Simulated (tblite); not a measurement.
Settings test, tblite on CsI

Simulated with tblite 0.8.0. This is a test of settings. The cell began as a database structure and was relaxed with r2SCAN in plane waves (unnamed code). All runs are without spin polarisation.

The symmetry is Fm-3m (No. 225, cubic); conventional cell a = 7.786 Å, 58.99 Å³ an atom. Cs is surrounded by 6 I at 3.89 Å; I is surrounded by 6 Cs at 3.89 Å.

The base run uses GFN2-xTB on a cluster of 8 atoms.

```python
import json
from ase import Atoms
from ase.build import make_supercell
from ase.units import Bohr, GPa, Hartree
from tblite.interface import Calculator

atoms = Atoms(['Cs', 'I'],
              cell=[[-0.0, 3.892767, 3.892767], [3.892767, -0.0, 3.892767], [3.892767, 3.892767, -0.0]],
              scaled_positions=[[0.0, -0.0, -0.0], [0.5, 0.5, 0.5]],
              pbc=True)
cluster = make_supercell(atoms, [[-1, 1, 1], [1, -1, 1], [1, 1, -1]])
calc = Calculator('GFN2-xTB', cluster.numbers, cluster.positions / Bohr, lattice=cluster.cell[:] / Bohr, periodic=cluster.pbc)
calc.set('temperature', 0.02 / Hartree)
calc.set('max-iter', 150)
res = calc.singlepoint()
levels = res.get('orbital-energies') * Hartree
nv = round(res.get('orbital-occupations').sum() / 2)
cells = len(cluster) // len(atoms)
out = {'energy_per_cell': res.get('energy') * Hartree / cells, 'homo': levels[nv - 1], 'lumo': levels[nv],
       'stress': (-res.get('virial') * Hartree / cluster.get_volume() / GPa).tolist(), 'charges': res.get('charges')[:len(atoms)].tolist(), 'electrons': 2 * nv / cells}
json.dump(out, open('results.json', 'w'))
for key, value in out.items():
    print(key, value)
```

Command: `python run.py`. It took 1.3 s on 1 thread of Arm Neoverse N1, on a shared host, peak memory 0.091 GiB.

It converged with a gap of 6.18 eV and a pressure of 0.47 GPa (positive in compression). xTB was fitted to molecules, so gaps, charges and pressures of solids can be far off.

Each further run moved one setting: mixer-damping (damping of the charge mixer); temperature (electronic temperature in eV); max-iter (limit on cycles); cluster (size of the cluster in conventional cells). Changes are from the base run, which isn't itself converged in every setting; energies of another Hamiltonian, functional, basis or charge aren't compared, and those at a high electronic temperature are mostly its entropy term.

```csv
setting,how it ended,gap change (eV),energy change (meV/atom),pressure change (GPa),time (s)
mixer-damping = 0.7,converged,0.00,0.0,0.00,1.3
temperature = 0.3,converged,0.00,0.0,0.00,1.3
mixer-damping = 0.1,converged,0.00,0.0,0.00,1.4
max-iter = 5 (poor on purpose),not converged,–,–,–,1.3
cluster = 2x2x2,converged,1.43,-572.4,-0.42,5.1
```

mixer-damping = 0.7 changes nothing that matters here. temperature = 0.3 changes nothing that matters here. mixer-damping = 0.1 changes nothing that matters here. With max-iter = 5 the cycle ended unconverged.

The end of the log, shortened, for max-iter = 5:

```
------------------------------------------------------------
  cycle        total energy    energy error   density error
------------------------------------------------------------
      1     -16.01228019566  -1.6018134E+01   3.1078555E-01
      2     -16.23505398663  -2.2277379E-01   1.6297217E-01
      3     -16.32647509125  -9.1421105E-02   7.6752620E-02
      4     -16.36426255811  -3.7787467E-02   4.5058486E-02
      5     -16.36859082113  -4.3282630E-03   2.0138560E-02
------------------------------------------------------------
 total:                                   0.442 sec
tblite.exceptions.TBLiteRuntimeError: SCF not converged in 5 cycles
```

No spin-orbit coupling is included; it can move band edges with weight on the heavy atoms by tenths of an eV.
